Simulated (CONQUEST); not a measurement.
MgSe under changes of volume

One of the cells (20.246 Å³/atom); the others are scaled copies at fixed shape and fractional positions:

```
Se Mg
1.0
     3.85444    0.00000    0.00000
     0.00000    3.85444    0.00000
     0.00000    0.00000    5.45100
Se Mg
2 2
Direct
  0.00000 0.00000 0.50000
  0.50000 0.50000 0.00000
  0.00000 0.00000 0.00000
  0.50000 0.50000 0.50000
```

- Program: CONQUEST 1.3
- Functional: B86bPBE
- Potentials or basis: PseudoDojo NC PBE, DZP, grid of 36 × 36 × 48 points
- k mesh: 5 × 5 × 4
- Occupations: fermi-dirac, width 0.027 eV
- Spin: no spin polarisation

| volume (Å³/atom) | energy over the lowest point (meV/atom) | pressure (GPa) | gap on the mesh (eV) |
| --- | --- | --- | --- |
| 19.031 | 65.36 | 9.4 | 1.82 |
| 19.436 | ? | ? | ? |
| 19.841 | 28.35 | 5.8 | 1.75 |
| 20.246 | 15.53 | 4.3 | 1.72 |
| 20.651 | 6.61 | 2.7 | 1.69 |
| 21.056 | 1.46 | 1.3 | 1.65 |
| 21.461 | 0.00 | 0.1 | 1.62 |

Question: What does the run at 19.436 Å³/atom give?

Answer: Energy over the lowest point 44.62 meV/atom; pressure 7.3 GPa; gap on the mesh 1.79 eV.

Worked out: A Birch-Murnaghan fit of order 3 (a polynomial in V^(-2/3)) to the other rows has its minimum at 21.42 Å³/atom with B0 = V·E''(V) = 76 GPa (rough, since the energies scatter). It gives 44.94 meV/atom at 19.436 Å³/atom, against the run's 44.62, and -dE/dV = 7.3 GPa, against 7.3. A straight line through the other rows of the gap, of slope -1.66 eV per unit of ln V, gives 1.79 eV, against the run's 1.79.

Energies are extrapolated to zero smearing.

Caveats: the potentials were made for another functional, which shifts forces and pressure; an odd mesh through Γ misses points on the zone boundary, where band edges often lie; the basis of atomic orbitals isn't converged, which shifts pressures, moduli and gaps; the run breaks the cell's symmetry a little (some runs). Spin-orbit coupling on Se is left out.

Timing: 7 timed runs behind this (B86bPBE equation of state) took 28 to 54 s of wall time each (median 48 s), on one thread of Intel Xeon Platinum 8488C (Sapphire Rapids). Launch command: `Conquest`. The hosts were shared with other jobs, which can slow a run.
